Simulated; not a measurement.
# SiO2: the cost of one run

Method: DFT, PBE, plane-wave PAW, default files, scalar-relativistic, frozen cores, as far as a step names no other.

### Step 1. Starting point

The structure is orthorhombic, space group P2_12_12_1 (No. 19). The conventional cell has a = 7.090 Å, b = 7.220 Å, c = 7.300 Å, α = 90.00°, β = 90.00°, γ = 90.00°. Around Si (site symmetry 1) lie 4 O at 1.62 to 1.63 Å. O (site symmetry 1) is surrounded by 2 Si at 1.62 to 1.63 Å. O (site symmetry 1) is surrounded by 2 Si at 1.62 Å.

Structure file:

```cif
data_structure
_symmetry_space_group_name_H-M 'P 1'
_symmetry_Int_Tables_number 1
_cell_length_a 7.0900
_cell_length_b 7.2200
_cell_length_c 7.3000
_cell_angle_alpha 90.000
_cell_angle_beta 90.000
_cell_angle_gamma 90.000
_cell_volume 373.69
loop_
_atom_site_label
_atom_site_type_symbol
_atom_site_fract_x
_atom_site_fract_y
_atom_site_fract_z
_atom_site_occupancy
Si1 Si 0.50014 0.49964 0.46047 1
Si2 Si 0.99986 0.50036 0.96047 1
Si3 Si 0.49986 0.99964 0.03953 1
Si4 Si 0.00014 0.00036 0.53953 1
Si5 Si 0.70823 0.75035 0.74955 1
Si6 Si 0.79177 0.24965 0.24955 1
Si7 Si 0.29177 0.25035 0.75045 1
Si8 Si 0.20823 0.74965 0.25045 1
O1 O 0.57682 0.67010 0.58529 1
O2 O 0.92318 0.32990 0.08529 1
O3 O 0.42318 0.17010 0.91471 1
O4 O 0.07682 0.82990 0.41471 1
O5 O 0.16572 0.08022 0.67152 1
O6 O 0.33428 0.91978 0.17152 1
O7 O 0.83428 0.58022 0.82848 1
O8 O 0.66572 0.41978 0.32848 1
O9 O 0.07563 0.66999 0.08679 1
O10 O 0.42437 0.33001 0.58679 1
O11 O 0.92437 0.16999 0.41321 1
O12 O 0.57563 0.83001 0.91321 1
O13 O 0.66630 0.07890 0.17097 1
O14 O 0.83370 0.92110 0.67097 1
O15 O 0.33370 0.57890 0.32903 1
O16 O 0.16630 0.42110 0.82903 1
```

The earlier run gave: gap on the mesh 5.49 eV, largest force 0.024 eV/Å, pressure -0.3 GPa.

Like atoms gathered into sites:

```tsv
site	atoms	first shell	V_zz (10²¹ V/m²)	η	C_Q (MHz)
Si1	1, 2, 3, 4	4 O at 1.62–1.63 Å	0.49	0.17	–
Si5	5, 6, 7, 8	4 O at 1.62–1.63 Å	0.35	0.88	–
O9	9, 10, 11, 12, …	2 Si at 1.62–1.63 Å, angle 151°	10.37	0.09	-6.42 (¹⁷O)
O13	13, 14, 15, 16	2 Si at 1.62 Å, angle 151°	10.37	0.12	-6.41 (¹⁷O)
O21	21, 22, 23, 24	2 Si at 1.62–1.63 Å, angle 151°	10.36	0.12	-6.41 (¹⁷O)
```

C_Q = eQV_zz/h, which is 24.18 MHz for Q = 1 b and V_zz = 10²¹ V/m²; η = (V_xx − V_yy)/V_zz. Q values from Pyykkö, Mol. Phys. 116, 1328 (2018). A dash under C_Q marks elements without a common quadrupolar isotope.

### Step 2. Trying other settings (total_charge = 1, scf.convergence.dr2_threshold = 1e-05)

File input.yaml:

```yaml
crystal:
  lattice:
    - [7.09, 0.0, 0.0]
    - [0.0, 7.22, 0.0]
    - [0.0, 0.0, 7.3]
  atoms:
    - { symbol: Si, position: [0.500138603, 0.4996411422, 0.4604678735] }
    - { symbol: Si, position: [-0.000138603, 0.5003588578, 0.9604678735] }
    - { symbol: Si, position: [0.499861397, 0.9996411422, 0.0395321265] }
    - { symbol: Si, position: [1.000138603, 0.0003588578, 0.5395321265] }
    - { symbol: Si, position: [0.7082298445, 0.7503497947, 0.7495487346] }
    - { symbol: Si, position: [0.7917701555, 0.2496502053, 0.2495487346] }
    - { symbol: Si, position: [0.2917701555, 0.2503497947, 0.7504512654] }
    - { symbol: Si, position: [0.2082298445, 0.7496502053, 0.2504512654] }
    - { symbol: O, position: [0.5768187047, 0.6701014658, 0.5852922988] }
    - { symbol: O, position: [0.9231812953, 0.3298985342, 0.0852922988] }
    - { symbol: O, position: [0.4231812953, 0.1701014658, 0.9147077012] }
    - { symbol: O, position: [0.0768187047, 0.8298985342, 0.4147077012] }
    - { symbol: O, position: [0.1657166167, 0.080220495, 0.671516258] }
    - { symbol: O, position: [0.3342833833, 0.919779505, 0.171516258] }
    - { symbol: O, position: [0.8342833833, 0.580220495, 0.828483742] }
    - { symbol: O, position: [0.6657166167, 0.419779505, 0.328483742] }
    - { symbol: O, position: [0.0756305075, 0.6699933662, 0.0867855315] }
    - { symbol: O, position: [0.4243694925, 0.3300066338, 0.5867855315] }
    - { symbol: O, position: [0.9243694925, 0.1699933662, 0.4132144685] }
    - { symbol: O, position: [0.5756305075, 0.8300066338, 0.9132144685] }
    - { symbol: O, position: [0.6663009551, 0.0789011187, 0.1709698912] }
    - { symbol: O, position: [0.8336990449, 0.9210988813, 0.6709698912] }
    - { symbol: O, position: [0.3336990449, 0.5789011187, 0.3290301088] }
    - { symbol: O, position: [0.1663009551, 0.4210988813, 0.8290301088] }
kpoints:
  mp_grid: { grid: [3, 3, 3] }
scf:
  occupations: { method: fermi_dirac, width: 0.02 }
  convergence: { dr2_threshold: 1.0e-05 }
hamiltonian:
  xc: pbe
  pseudopotentials: { kind: paw, frozen_core: stored }
output:
  forces: true
  stress: true
  populations: true
  efg: { quadrupole_moments_barn: { O: -0.02558 } }
total_charge: 1
```

Launch:

```console
> dft run input.yaml --threads 1 --pin off --max-ram 3072MiB --backend cpu --events-out ev --progress --plain --runs-dir out
```

What time and memory should one allow on 1 thread of Intel Xeon Platinum 8259CL at 2.50GHz (Skylake/Cascade Lake), shared host?

About 32 s, with a peak of 0.67 GiB.
